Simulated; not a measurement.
BaMn2Sb2:

```
Ba Sb Mn
1.0
    -2.26515    2.26515    6.47191
     2.26515   -2.26515    6.47191
     2.26515    2.26515   -6.47191
Ba Sb Mn
1 2 2
Direct
  0.00000 0.00000 0.00000
  0.36377 0.36377 0.00000
  0.63623 0.63623 0.00000
  0.25000 0.75000 0.50000
  0.75000 0.25000 0.50000
```

The cell is a database's computed one.

Base run:

```yaml
Program: an electronic-structure code
Functional: PBEsol
Potentials_or_basis: built-in PAW
Cutoff: "420 eV (not typed: the program's choice for these potentials)"
k_mesh: 8 × 8 × 8
Occupations: fermi-dirac, width 0.05 eV
Spin: collinear spin, random start
Starting_moments: "[0.0, 0.0, 0.0, -0.87, 2.32] μB"
```

Its results: band gap on the k mesh none (metal or under the smearing width); pressure -2.8 GPa; largest force 0.201 eV/Å.

Task: The run is repeated on the same cell with these changes: spin from collinear spin, random start to no spin polarisation. What comes out?

Result: Band gap on the k mesh none (metal or under the smearing width); pressure -11.4 GPa; largest force 1.784 eV/Å.

Caveats: the PAW data sets come from PBE, with cores solved anew for the run's functional, which leaves a small shift of forces and pressure; forces of over 1 eV/Å show positions far from the minimum, so gaps and moduli don't describe the material at rest (some runs).

Of two timed runs behind this (PBEsol single point; inputs of 5 atoms), the shorter needed 19 s of wall time and the longer 70 s, on 2 threads of Arm Neoverse V1. Launch command: `dft run input.yaml --threads 2 --pin off --max-ram 5632MiB --backend cpu --events-out ev --progress --plain --runs-dir out`. The hosts were shared, and the program was a development build.
